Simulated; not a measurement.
Write the native input for the program that does the following.

```
Task                : single point
Functional          : PBE
Potentials or basis : built-in PAW
Cutoff              : 350 eV
Density cutoff      : 1400 eV
k mesh              : 9 × 5 × 5
Occupations         : fermi-dirac, width 0.05 eV
Spin                : no spin polarisation
```

Crystal: CuO.

```xyz
8
Lattice="2.3418 -1.7113 0.0000 -1.4918 -1.7113 -5.0579 2.3418 5.1339 0.0000" Properties=species:S:1:pos:R:3 pbc="T T T"
Cu    0.0059   -0.6953   -4.8382
Cu    3.1860    2.4066   -0.2196
Cu    1.5778    2.0647   -2.6395
Cu    1.6140   -0.3534   -2.4183
O    -0.0539   -1.8744   -3.5775
O     1.3289    1.3158   -4.0093
O     0.1793   -0.6038   -1.7610
O     2.5875   -0.5489   -0.7679
```

These files were run (other wordings do the same):

input.yaml

```yaml
crystal:
  lattice:
    - [2.34185, -1.7113, 0.0]
    - [-1.49182, -1.7113, -5.05787]
    - [2.34185, 5.1339, 0.0]
  atoms:
    - { symbol: Cu, position: [0.32132716, 0.95657656, 0.29054178] }
    - { symbol: Cu, position: [0.67867284, 0.04342344, 0.70945822] }
    - { symbol: Cu, position: [0.3225567, 0.52186451, 0.68364633] }
    - { symbol: Cu, position: [0.6774433, 0.47813549, 0.31635367] }
    - { symbol: O, position: [0.41767164, 0.70732048, 0.00989985] }
    - { symbol: O, position: [0.41392836, 0.79267952, 0.65850015] }
    - { symbol: O, position: [0.22493959, 0.34816805, 0.07342398] }
    - { symbol: O, position: [0.94346041, 0.15183195, 0.25817602] }
hamiltonian:
  xc: pbe
  pseudopotentials: { kind: paw }
kpoints:
  mp_grid: { grid: [9, 5, 5] }
scf:
  occupations: { method: fermi_dirac, width: 0.05 }
basis:
  ecutwfc: "350 eV"
output:
  forces: true
  stress: true
  eigenvalues: true
  write_density: true
  write_potential: true
  elf: true
  volumetric_format: npy
```

Potentials or basis: built-in PAW.

Launch:

```sh
$ dft run input.yaml --threads 4 --pin off --max-ram 11264MiB --backend cpu --events-out ev --progress --plain --runs-dir out
```

It gave:

The pressure is 55.9 GPa. The largest force is 16.277 eV/Å and the band gap on the k mesh is none (metal or under the smearing width).

Caveat: the pressure on the cell as given is tens of GPa; the pressure holds a Pulay correction of +7.9 GPa for the finite cutoff; the run has no spin polarisation; semilocal functionals often make such compounds metallic where correlation or magnetic order opens a gap, which also shifts bond lengths; forces of over 1 eV/Å show positions far from the minimum, so gaps and moduli don't describe the material at rest; the cutoff lies under the one recommended for these potentials.

It took 14 s on 4 threads of Arm Neoverse V2, with other jobs on the host, peak memory 0.58 GiB.
